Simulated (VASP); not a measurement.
# SrTe: band structure with PBE

SrTe:

```
Te Sr
1.0
     4.08792    0.00000    0.00000
     0.00000    4.08792    0.00000
     0.00000    0.00000    4.08792
Te Sr
1 1
Direct
  0.50000 0.50000 0.50000
  0.00000 0.00000 0.00000
```

The cell comes from a database or a generator and needn't be the stable form of this composition.

| Item | Value |
| --- | --- |
| Program | VASP 6.6.1 |
| Task | band structure |
| Functional | PBE |
| Potentials or basis | VASP PAW PBE potentials, release 64 (Te, Sr_sv) |
| Cutoff | 520 eV |
| k mesh | 6 × 6 × 6 |
| Occupations | gaussian, width 0.02 eV |
| Spin | non-collinear spin, zero start, spin-orbit coupling |
| Starting moments | [[0.0, 0.0, 0.0], [0.0, 0.0, 0.0]] μB |
| Further INCAR settings | ALGO = Normal; EDIFF = 1e-07 |

```
Pressure                                              : 0.1 GPa
Net moment                                            : 0.00 μB per cell
Valence electrons inside the program's atomic spheres : Te 3.46; Sr 7.97
```

Moments on the atoms (μB; x, y, z):
```
Te  0.00 0.00 0.00
Sr  0.00 0.00 0.00
```

Wall time 3 min on 1 thread of Intel(R) Xeon(R) 6975P-C (Granite Rapids), with other jobs on the host, peak memory 0.31 GiB.
